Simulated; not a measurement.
Varying the input for YSi₂

The reference input for the program (plane-wave DFT with PAW):

```yaml
crystal:
  lattice:
    - [3.8300011707, 0.0, 0.0]
    - [-1.9150005853, 3.3168783103, 0.0]
    - [0.0, 0.0, 4.14]
  atoms:
    - { symbol: "Y", position: [0.0, 0.0, 0.0] }
    - { symbol: Si, position: [0.3333333333, 0.6666666667, 0.5] }
    - { symbol: Si, position: [0.6666666667, 0.3333333333, 0.5] }
basis:
  ecutwfc: 420
kpoints:
  mp_grid: { grid: [6, 6, 4] }
hamiltonian:
  xc: pbe
scf:
  occupations: { method: gaussian, width: 0.1 }
output:
  forces: true
  stress: true
  eigenvalues: true
```

Command:

```bash
dft run input.yaml --threads 1 --pin off --max-ram 1331MiB --backend cpu --events-out ev --progress --plain --runs-dir out
```

The run converges in 6 SCF iterations on 21 irreducible k-points: pressure 12.63 GPa, no gap.

These settings were drawn at random to show what each does; none of the numbers is a converged property of the crystal. Each trial's input is given as a difference from the reference's; energies are extrapolated to zero smearing where there is one, and pressure is positive in compression. Charged cells sit in a uniform background, and their pressures hang on that convention.

Trial 1:

```diff
 kpoints:
-  mp_grid: { grid: [6, 6, 4] }
+  mp_grid: { grid: [3, 3, 1], shift: [0.25, 0.25, 0.25] }
 hamiltonian:
+  hubbard: { sites: [{ species: "Y", l: d, u_eff: 3.7 }], projectors: atomic }
 scf:
-  occupations: { method: gaussian, width: 0.1 }
+  occupations: { method: gaussian, width: 0.0052 }
+  mixing: { algorithm: anderson, preconditioner: none }
+  initial_density: { chi_scale: 0, normalization: atom }
+  max_iter: 52
```

What does the program give?

The run converges in 9 SCF iterations on 6 irreducible k-points: pressure 12.79 GPa, largest force 0.186 eV/Å, no gap. It warns that the count of filled bands differs between k-points; that the mesh lowers the symmetry. Under a U the state reached may not be the lowest.

Trial 2 (strained):

```diff
 crystal:
   lattice:
-    - [3.8300011707, 0.0, 0.0]
-    - [-1.9150005853, 3.3168783103, 0.0]
-    - [0.0, 0.0, 4.14]
+    - [3.9881288088, -0.0318696271, 0.0429351141]
+    - [-2.021664311, 3.3083860627, -0.1958411135]
+    - [0.0464102658, -0.21764637, 4.312882054]
+total_charge: -0.5
 basis:
-  ecutwfc: 420
+  ecutwfc: "8 Ha"
 scf:
-  occupations: { method: gaussian, width: 0.1 }
+  occupations: { method: fermi_dirac, width: 0.043 }
+  n_extra_bands: 8
```

What does the program give?

The run converges in 7 SCF iterations on 76 irreducible k-points: pressure -0.34 GPa (with the neutralising background of the charged cell) (unreliable at so low a cutoff), largest force 0.643 eV/Å (unreliable too), no gap. It warns that the cutoff lies under the recommended one, 420 eV for these potentials.

Trial 3 (origin moved):

```diff
 crystal:
   atoms:
-    - { symbol: "Y", position: [0.0, 0.0, 0.0] }
-    - { symbol: Si, position: [0.3333333333, 0.6666666667, 0.5] }
-    - { symbol: Si, position: [0.6666666667, 0.3333333333, 0.5] }
+    - { symbol: "Y", position: [0.953, 0.867, 0.208] }
+    - { symbol: Si, position: [1.2863333333, 1.5336666667, 0.708] }
+    - { symbol: Si, position: [1.6196666667, 1.2003333333, 0.708] }
 basis:
-  ecutwfc: 420
+  ecutwfc: 540
 kpoints:
-  mp_grid: { grid: [6, 6, 4] }
+  mp_grid: { grid: [9, 9, 6] }
```

What happens?

The run converges in 7 SCF iterations on 48 irreducible k-points: energy 14.1 meV per atom above the reference, pressure 12.18 GPa, no gap.

Trial 4:

```diff
 kpoints:
-  mp_grid: { grid: [6, 6, 4] }
+  mp_grid: { grid: [6, 6, 4], shift: [0.25, 0.25, 0.25] }
 scf:
+  max_iter: 80
+  convergence: { dr2_threshold: "1e-5 eV" }
```

How does this run end?

The run converges in 6 SCF iterations on 84 irreducible k-points: energy 16.3 meV per atom above the reference, pressure 12.53 GPa, largest force 0.025 eV/Å, no gap. It warns that the SCF threshold is loose for the forces; that the SCF threshold is loose for the stress; that the mesh lowers the symmetry.

Trial 5:

```diff
+total_charge: 1
 basis:
-  ecutwfc: 420
+  ecutwfc: "24 Ha"
+  ecutrho_ratio: 6
 kpoints:
-  mp_grid: { grid: [6, 6, 4] }
+  mp_grid: { grid: [2, 2, 4] }
 hamiltonian:
-  xc: pbe
+  xc: pbesol
+  hubbard: { sites: [{ species: "Y", l: d, u_eff: 3.3 }] }
 scf:
+  n_extra_bands: 8
```

How does this run end?

The run converges in 7 SCF iterations on 6 irreducible k-points: pressure 33.45 GPa (with the neutralising background of the charged cell), no gap. It warns that the count of filled bands differs between k-points.

Trial 6:

```diff
+total_charge: -0.5
 output:
+  dos: { projected: true }
```

What happens?

The run converges in 7 SCF iterations on 21 irreducible k-points: pressure 3.64 GPa (with the neutralising background of the charged cell), no gap.

Trial 7:

```diff
 scf:
-  occupations: { method: gaussian, width: 0.1 }
+  occupations: { method: gaussian, width: 0.019 }
```

What happens?

The run converges in 6 SCF iterations on 21 irreducible k-points: energy 0.15 meV per atom above the reference, pressure 12.68 GPa, no gap.

Trial 8:

```diff
 crystal:
   atoms:
-    - { symbol: "Y", position: [0.0, 0.0, 0.0] }
+    - { symbol: "Y", position: [0.0, 0.0, 0.0], spin: -1.0 }
 hamiltonian:
-  xc: pbe
+  xc: lda
+  dispersion: d3bj
 scf:
+  lower_state_search: "off"
+  max_iter: 82
 output:
+  populations: true
+magnetization:
+  spin_polarized: true
+relax:
+  adjacent_minimum: "off"
+  f_tol: tight
```

What happens?

The program refuses the input:

```text
Error: YAML parse error: error: line 30 column 10: expected `<number> [<unit>]`, got `tight`
```

Next try, with these keys changed back:

```diff
-relax:
-  adjacent_minimum: "off"
-  f_tol: tight
```

The run converges in 14 SCF iterations on 21 irreducible k-points: pressure 2.52 GPa, no gap, cell moment 0.00 μB. It warns that the dispersion damping is borrowed from another functional; that the starting moments were lost.

Trial 9:

```diff
 scf:
-  occupations: { method: gaussian, width: 0.1 }
+  occupations: { method: gaussian, width: 0.0084 }
```

What does the program give?

The run converges in 6 SCF iterations on 21 irreducible k-points: energy 0.12 meV per atom above the reference, pressure 12.69 GPa, no gap.

Trial 10:

```diff
 kpoints:
-  mp_grid: { grid: [6, 6, 4] }
+  mp_grid: { grid: [1, 1, 1] }
+  band_path: { path: [[0, 0, 0], [0.5, 0, 0], [0.5, 0.5, 0.5]], npoints: 8 }
 scf:
-  occupations: { method: gaussian, width: 0.1 }
+  occupations: { method: gaussian, width: 0.012 }
+  lower_state_search: "off"
+  n_extra_bands: 8
+  convergence: { dr2_threshold: "1e-12 eV" }
+  max_iter: 73
```

What happens?

The run converges in 9 SCF iterations on 1 irreducible k-point: energy 3.17 eV per atom above the reference, pressure 37.66 GPa, no gap.

Trial 11:

```diff
 scf:
-  occupations: { method: gaussian, width: 0.1 }
+  occupations: { method: methfessel_paxton, width: 0.029 }
```

What happens?

The run converges in 5 SCF iterations on 21 irreducible k-points: energy 0.21 meV per atom above the reference, pressure 12.68 GPa, no gap.

Trial 12 (volume scaled):

```diff
 crystal:
   lattice:
-    - [3.8300011707, 0.0, 0.0]
-    - [-1.9150005853, 3.3168783103, 0.0]
-    - [0.0, 0.0, 4.14]
+    - [3.7019296115, 0.0, 0.0]
+    - [-1.8509648057, 3.2059650866, 0.0]
+    - [0.0, 0.0, 4.0015623778]
+total_charge: 0.25
-basis:
-  ecutwfc: 420
+basis: {}
 kpoints:
-  mp_grid: { grid: [6, 6, 4] }
+  mp_grid: { grid: [3, 3, 2] }
 hamiltonian:
-  xc: pbe
+  xc: pbesol
+  hubbard: { sites: [{ species: "Y", l: d, u: 4.1, j: 0.34 }] }
 scf:
-  occupations: { method: gaussian, width: 0.1 }
+  occupations: { method: tetrahedron_uncorrected }
```

How does this run end?

The run converges in 7 SCF iterations on 6 irreducible k-points: pressure 39.86 GPa (with the neutralising background of the charged cell), no gap. It warns that the printed bands weren't solved further after the SCF; that the count of filled bands differs between k-points.

Wall times with 3 atoms in the input, where recorded: PBE+U single point, 1.9 s; PBE single point (9 runs), 2.2 to 7.2 s each; PBEsol+U single point (2 runs), 3.1 to 4.9 s each; LDA+D3(BJ) single point, 10 s. They ran on one thread (processor not recorded). The times give a sense of scale, and aren't a controlled comparison. The program was a development build.
